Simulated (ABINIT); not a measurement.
Wanted: the native input for an ABINIT 10.8.3 (patched build) run.

```
Task                : single point
Functional          : PBE
Potentials or basis : PseudoDojo NC SR PBE v0.4.1 standard
Cutoff              : 1088 eV
k mesh              : 6 × 6 × 6
Occupations         : fermi-dirac, width 0.05 eV
Spin                : no spin polarisation
```

Crystal: MgTe.

```
Te Mg
1.0
     0.00000    2.97240    2.97240
     2.97240    0.00000    2.97240
     2.97240    2.97240    0.00000
Te Mg
1 1
Cartesian
  2.9724 2.9724 2.9724
  0.0000 0.0000 0.0000
```

The cell comes from a database or a generator and needn't be the stable form of this composition.

One way to write it, as run:

run.abi

```
pp_dirpath "./"
pseudos "Te.upf, Mg.upf"

acell 3*1.0
rprim
     0.0000000000     5.6170128999     5.6170128999
     5.6170128999     0.0000000000     5.6170128999
     5.6170128999     5.6170128999     0.0000000000
ntypat 2
znucl 52 12
natom 2
typat 1 2
xred
     0.5000000000     0.5000000000     0.5000000000
     0.0000000000     0.0000000000     0.0000000000

ecut 40.0

kptopt 1
ngkpt 6 6 6
nshiftk 1
shiftk 0.0 0.0 0.0

ixc 11

nband 17
occopt 3
tsmear 0.00183747

nstep 100
tolvrs 1.0e-10

iomode 3
prtwf 0
prtden 0
prteig 0
prtebands 0
```

Potentials or basis: PseudoDojo NC SR PBE v0.4.1 standard.

Run with:

```bash
$ mpirun --bind-to none -np 4 abinit run.abi > log 2>&1
```

Results of the run:

| Item | Value |
| --- | --- |
| Pressure | 0.7 GPa |
| Band gap on the k mesh | 0.44 eV, indirect (least direct gap 2.18 eV) |
| Valence electrons inside the program's atomic spheres | Te 11.99; Mg 8.24 |

Caveat: spin-orbit coupling is left out, which moves the levels of the heavy elements.

Run time: 9.4 s on 4 MPI ranks on Arm Neoverse V2 (shared host), peak memory 0.36 GiB a rank.
